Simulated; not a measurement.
Runs of the program on TiNi. The structure is cubic, space group Pm-3m (No. 221). Conventional cell: a = 2.988 Å, b = 2.988 Å, c = 2.988 Å, α = 90.00°, β = 90.00°, γ = 90.00°. Around Ni (site symmetry m-3m) lie 8 Ti at 2.59 Å. Ti (site symmetry m-3m) is surrounded by 8 Ni at 2.59 Å. The cell comes from a database or a generator and needn't be the stable form of this composition.

```csv
spin,fixed moment (μB),pressure (GPa),moment (μB)
"collinear, program default start",0.0,4.0,0.00
"collinear, ferromagnetic start",4.0,24.4,4.00
"collinear, ferromagnetic start",2.0,7.5,2.00
"collinear, ferromagnetic start",3.0,14.2,3.00
"collinear, ferromagnetic start",0.5,(b),0.50
"collinear, ferromagnetic start",1.0,4.8,1.00
"collinear, ferromagnetic start",1.5,(a),1.50
"collinear, ferromagnetic start",2.5,10.3,2.50
```

Alike in all rows: task single point; level PBE; potentials or basis built-in PAW; cell as given; k mesh 8 × 8 × 8; cutoff (eV) 420; smearing fermi-dirac 0.05 eV.

Problem. Fill in the values left out.

Solution. (a) 6.0; (b) 4.1.

Caveats: the total moment is fixed, so each spin has its own Fermi level; the thresholds are loose for stress.

Timing: 8 timed runs behind this (PBE single point; inputs of 2 atoms) took 1 to 2.5 s of wall time each (median 2.2 s), on 2 threads of Intel Xeon Platinum 8488C (Sapphire Rapids). The hosts were shared with other jobs. The program was a development build.
